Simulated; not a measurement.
Crystal: Ga2O3.

```
CELL_PARAMETERS angstrom
2.31792 1.25813 4.47427
-2.55099 1.42870 4.54915
0.03118 -3.00436 4.61371
ATOMIC_POSITIONS crystal
Ga 0.35532 0.35765 0.35486
Ga 0.14258 0.14427 0.14809
Ga 0.64685 0.64193 0.64522
Ga 0.85929 0.85231 0.85450
O 0.55159 0.94818 0.25058
O 0.24989 0.55250 0.94857
O 0.94469 0.25449 0.54970
O 0.44761 0.05485 0.74695
O 0.74922 0.44350 0.05594
O 0.05295 0.75033 0.44558
```

Base run:

```yaml
Program: an electronic-structure code
Functional: PBEsol
Potentials_or_basis: built-in PAW
Cutoff: "420 eV (not typed: the program's choice for these potentials)"
k_mesh: 7 × 7 × 6
Occupations: fermi-dirac, width 0.05 eV
Spin: no spin polarisation
```

Its results: band gap on the k mesh 2.59 eV, indirect (least direct gap 2.78 eV); pressure 4.3 GPa; largest force 0.951 eV/Å.

Task: The run is repeated on the same cell with these changes: functional from PBEsol to PBE; k mesh from 7 × 7 × 6 to 3 × 2 × 2. What comes out?

Result: Band gap on the k mesh 2.77 eV, indirect (least direct gap 2.85 eV); pressure 11.9 GPa; largest force 0.976 eV/Å.

Several settings changed at once, so the effect can't be laid on one alone.

Caveats: some runs use coarse meshes; the PAW data sets come from PBE, with cores solved anew for the run's functional, which leaves a small shift of forces and pressure (some runs); odd divisions of the mesh miss points on the zone boundary, where band edges often lie, so the gap on the mesh can be too wide (some runs).

A k mesh can miss the band edges.

Wall times with 10 atoms in the input: PBE single point, 1.1 s; PBEsol band structure, 48 s. They ran on 4 threads of Arm Neoverse V2. Launch command: `dft run input.yaml --threads 4 --pin off --max-ram 11264MiB --backend cpu --events-out ev --progress --plain --runs-dir out`. This isn't a like-for-like benchmark. The hosts were shared, and the program was a development build.
